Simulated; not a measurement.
Runs of the program on ReB2. Symmetry: P6_3/mmc, No. 194, hexagonal system. The conventional cell has a = 2.900 Å, b = 2.900 Å, c = 7.478 Å, α = 90.00°, β = 90.00°, γ = 120.00°. Re (site symmetry -6m2) has 8 B at 2.23 to 2.26 Å as nearest neighbours. B (site symmetry 3m) has 3 B at 1.82 Å as nearest neighbours.

| task | level | U | cell | cutoff (eV) | hubbard projectors | double counting | points for each segment of the path | gap on the mesh (eV) | pressure (GPa) | relaxed volume (Å³/atom) | largest force (eV/Å) |
| --- | --- | --- | --- | --- | --- | --- | --- | --- | --- | --- | --- |
| relaxation of cell and atoms | PBEsol | - | relaxed | 420 | - | - | - | none | 0.0 | 8.99 | 0.01 |
| relaxation of cell and atoms | r2SCAN+U | Re d U = 3 eV | relaxed | 500 | ortho-atomic (the default) | fll (the default) | - | none | 0.0 | 9.06 | - |
| relaxation of cell and atoms | r2SCAN+U | Re d U = 4 eV | relaxed | 500 | ortho-atomic (the default) | fll (the default) | - | none | 0.0 | 9.06 | - |
| relaxation of cell and atoms | r2SCAN+U | Re d U = 2 eV | relaxed | 500 | ortho-atomic (the default) | fll (the default) | - | none | 0.0 | 9.06 | - |
| relaxation of cell and atoms | r2SCAN | - | relaxed | 500 | - | - | - | none | 0.0 | 9.07 | - |
| relaxation of cell and atoms | r2SCAN+U | Re d U = 6 eV | relaxed | 500 | ortho-atomic (the default) | fll (the default) | - | none | 0.0 | 9.05 | - |
| relaxation of cell and atoms | r2SCAN+U | Re d U = 5 eV | relaxed | 500 | ortho-atomic (the default) | fll (the default) | - | none | 0.0 | 9.05 | - |
| band structure | PBEsol | - | as given | 420 | - | - | 14 | none | (a) | - | 0.04 |

Alike in all rows: potentials or basis built-in PAW; no spin polarisation; k mesh 11 × 11 × 4; smearing fermi-dirac 0.05 eV.

Q: Estimate the missing entries.

A: (a) -3.5.

Caveats: the PAW data sets come from PBE, with cores solved anew for the run's functional, which leaves a small shift of forces and pressure; the plane-wave basis is chosen anew once the cell has moved, so the energies of steps on either side of that aren't comparable (some runs); U without spin polarisation on a metal has little footing (some runs); the U is typed as a test and isn't derived for this compound (some runs).

A k mesh can miss the band edges, and the runs leave out spin-orbit coupling on Re.

A gap of «none» marks a metal or a gap under the smearing width.

Not every run made on this cell is shown here.

Wall-clock times with 6 atoms in the input: PBEsol band structure, 7.9 s; PBEsol cell relaxation, 13 s; r2SCAN cell relaxation, 14 s; r2SCAN+U cell relaxation (5 runs), 22 to 29 s each. They ran on 2 threads of Arm Neoverse V1 or Arm Neoverse V2. Launch command: `dft run input.yaml --threads 2 --pin off --max-ram 5632MiB --backend cpu --events-out ev --progress --plain --runs-dir out`. Each time covers all that its run computed. The hosts were shared, and the program was a development build.
